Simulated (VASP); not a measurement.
A run of VASP 6.6.1 is set up as follows.

INCAR

```
SYSTEM = CaPd
ALGO     = Normal         ! electronic algorithm
EDIFF    = 1E-7           ! SCF threshold, eV
ENCUT    = 520            ! plane-wave cutoff, eV
GGA      = PE             ! functional
ISIF     = 2              ! what is computed and relaxed
ISMEAR   = -1             ! smearing method
LASPH    = .TRUE.         ! aspherical terms in the spheres
LCHARG   = .FALSE.        ! write CHGCAR
LREAL    = .FALSE.        ! projectors in reciprocal space
LWAVE    = .FALSE.        ! write WAVECAR
NBANDS   = 17             ! bands
NELM     = 60             ! most SCF steps
PREC     = Accurate       ! precision mode
SIGMA    = 0.05           ! smearing width, eV
```

KPOINTS

```
k-points
0
G
  8 8 8
  0 0 0
```

The input POSCAR:

```
CaPd
1.0
    3.5056854800      0.0000000000      0.0000000000
    0.0000000000      3.5056854800      0.0000000000
    0.0000000000      0.0000000000      3.5056854800
Pd Ca
1 1
Direct
    0.5000000000      0.5000000000      0.5000000000
    0.0000000000      0.0000000000      0.0000000000
```

Potentials or basis: VASP PAW PBE potentials, release 64 (Pd, Ca_sv).

Launch:

```bash
$ cat potpaw_PBE.64/Pd/POTCAR potpaw_PBE.64/Ca_sv/POTCAR > POTCAR
$ mpirun -np 1 vasp_std > vasp.out
```

(1) What does it give for the pressure?

(2) What does it give for the band gap on the k mesh?

Answers

(1) 2.0 GPa.

(2) none (metal or under the smearing width).

The PBE single point behind this (2 atoms in its input) took 40 s of wall time on one MPI rank of AMD EPYC 7R13 (Zen 3). The host was shared, so the time is rough.
